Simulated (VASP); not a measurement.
The system is EuSe.

```xyz
2
Lattice="3.7760 0.0000 0.0000 0.0000 3.7760 0.0000 0.0000 0.0000 3.7760" Properties=species:S:1:pos:R:3 pbc="T T T"
Eu    0.0000    0.0000    0.0000
Se    1.8880    1.8880    1.8880
```

The cell comes from a database or a generator and needn't be the stable form of this composition.

| Item | Value |
| --- | --- |
| Program | VASP 6.6.1 |
| Task | single point |
| Functional | PBE |
| Potentials or basis | VASP PAW PBE potentials, release 64 (Eu, Se) |
| Cutoff | 520 eV |
| k mesh | 7 × 7 × 7 |
| Occupations | fermi-dirac, width 0.05 eV |
| Spin | collinear spin, ferromagnetic start |
| Starting moments | [7.0, 0.0] μB |

On this cell: pressure -1.8 GPa; largest force zero by symmetry; net moment 7.00 μB per cell; site moments Eu +6.64; Se -0.07 μB; band gap on the k mesh none (metal or under the smearing width).

The same run follows on a disturbed copy (atoms moved at random, drawn with an rms of 0.05 Å):

```
Eu Se
1.0
     3.77602    0.00000    0.00000
     0.00000    3.77602    0.00000
     0.00000    0.00000    3.77602
Eu Se
1 1
Direct
  0.00024 0.00254 0.00634
  0.51017 0.50357 0.49791
```

Problem. What changes?

Solution. The energy (extrapolated to zero smearing) moves by +0.5 meV/atom; pressure -1.8 GPa; largest force 0.044 eV/Å; net moment 7.00 μB per cell; site moments Eu +6.64; Se -0.07 μB; band gap on the k mesh none (metal or under the smearing width).

Forces in eV/Å, atoms in the order of the input:
```
Eu   0.034  0.003 -0.029
Se  -0.034 -0.003  0.029
```

Caveats: spin-orbit coupling is left out, which moves the levels of the heavy elements; a cell with one magnetic atom can't hold antiferromagnetic order, which such compounds often take; without U or exact exchange the f levels are misplaced, which can close gaps and shift moments and volumes.

Of two timed runs behind this (PBE single point; inputs of 2 atoms), the shorter needed 35 s of wall time and the longer 4.5 min, on one MPI rank of Intel Xeon 6975P-C (Granite Rapids). Launch command: `mpirun -np 1 vasp_std > vasp.out`. The hosts were shared with other jobs, which can slow a run.
